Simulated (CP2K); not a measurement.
The system is GaP.

```
Ga P
1.0
     3.84172    0.00000    0.00000
    -1.92086    3.32703    0.00000
     0.00000    0.00000    6.33293
Ga P
2 2
Direct
  0.33333 0.66667 0.00005
  0.66667 0.33333 0.50005
  0.33333 0.66667 0.37395
  0.66667 0.33333 0.87395
```

Measurements of this composition are mostly on another form, of space group No. 216.

Base run:

* Program: CP2K 2026.2
* Functional: HLE16
* Potentials or basis: POTENTIAL_UZH Ga GTH-PBE-q13, P GTH-PBE-q5; TZVP-MOLOPT-PBE-GTH basis
* Density cutoff: 9184 eV
* k mesh: 8 × 8 × 4
* Occupations: fermi-dirac, width 0.05 eV
* Spin: no spin polarisation

Its results: band gap on the k mesh 1.92 eV, direct; pressure -9.2 GPa.

Task: The run is repeated on the same cell with these changes: functional from HLE16 to PBEsol. What comes out?

Result: Band gap on the k mesh 1.24 eV, direct; pressure 0.3 GPa.

Caveats: the potentials were made for another functional, which shifts forces and pressure; the basis of atomic orbitals isn't converged, which shifts pressures, moduli and gaps; the potentials were made for a functional far from this one (some runs).

Wall times with 4 atoms in the input: PBEsol band structure, 74 s; HLE16 single point, 1.7 min. They ran on one thread of Arm Neoverse V2. Launch command of the longer: `OMP_NUM_THREADS=1 cp2k.psmp -i gap_scf.inp -o gap_scf.out`. The times give a sense of scale, and aren't a controlled comparison. The hosts were shared with other jobs.
